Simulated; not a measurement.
**AlN: La on an Al site**

All numbers are calculated (PBEsol, no spin polarisation, no spin-orbit coupling; PAW set soft_2, 420 eV, k-mesh 2×2×2 shifted by half a step), not measured.

The relaxed host crystal (Kohn–Sham gap 4.09 eV):

```cif
data_structure
_symmetry_space_group_name_H-M 'P 1'
_symmetry_Int_Tables_number 1
_cell_length_a 3.1138
_cell_length_b 3.1138
_cell_length_c 4.9836
_cell_angle_alpha 90.000
_cell_angle_beta 90.000
_cell_angle_gamma 120.000
_cell_volume 41.85
loop_
_atom_site_label
_atom_site_type_symbol
_atom_site_fract_x
_atom_site_fract_y
_atom_site_fract_z
_atom_site_occupancy
Al1 Al 0.66667 0.33333 0.49902 1
Al2 Al 0.33333 0.66667 0.99902 1
N1 N 0.66667 0.33333 0.88098 1
N2 N 0.33333 0.66667 0.38098 1
```

Supercell of 36 atoms, rows of the matrix [[-2,-1,-1],[1,2,-1],[1,-1,-1]] times the cell vectors; La on an Al site at (0.667, 0.333, 0.499) in fractions of the cell above. Atoms are relaxed at the host's cell.

Distances from the La atom (Å), by shell of the perfect crystal:

| shell | perfect crystal | relaxed, charge 0 |
| --- | --- | --- |
| 4 N | 1.89 | 2.26 (2.24 to 2.32) |
| 6 Al | 3.07 | 3.19 (3.13 to 3.25) |
| 1 N | 3.08 | 3.17 |
| 6 Al | 3.11 | 3.15 |

```csv
charge,gap of the cell on the mesh (eV),carriers
0,4.15,none in the bands
```

On this mesh the host's own supercell has a gap of 5.15 eV.

Formation energy of the neutral defect: 3.21 eV, taking atoms from and to the elements' standard states (no corrections for gases), so it belongs to those chemical potentials alone.

Caveats: semilocal functionals make gaps too small, which shifts levels too; small supercell, so energies and levels can be off by tenths of an eV; the atoms kept the symmetry of the start, so a distorted state could lie lower.

Time and hardware: 4 of the runs behind this (inputs of 4 to 36 atoms) needed 1.1 to 20 s of wall time each, on 8 threads of Arm Neoverse V1. Of these: PBEsol single point (36 atoms), 2.4 s; PBEsol cell relaxation (4 atoms), 3 s; PBEsol relaxation (36 atoms), 20 s. Launch command: `dft run input.yaml --threads 8 --pin off --max-ram 16384MiB --backend cpu --events-out ev --progress --plain --runs-dir out`. The times give a sense of scale, and aren't a controlled comparison. The machines were shared, and the program was a development build.
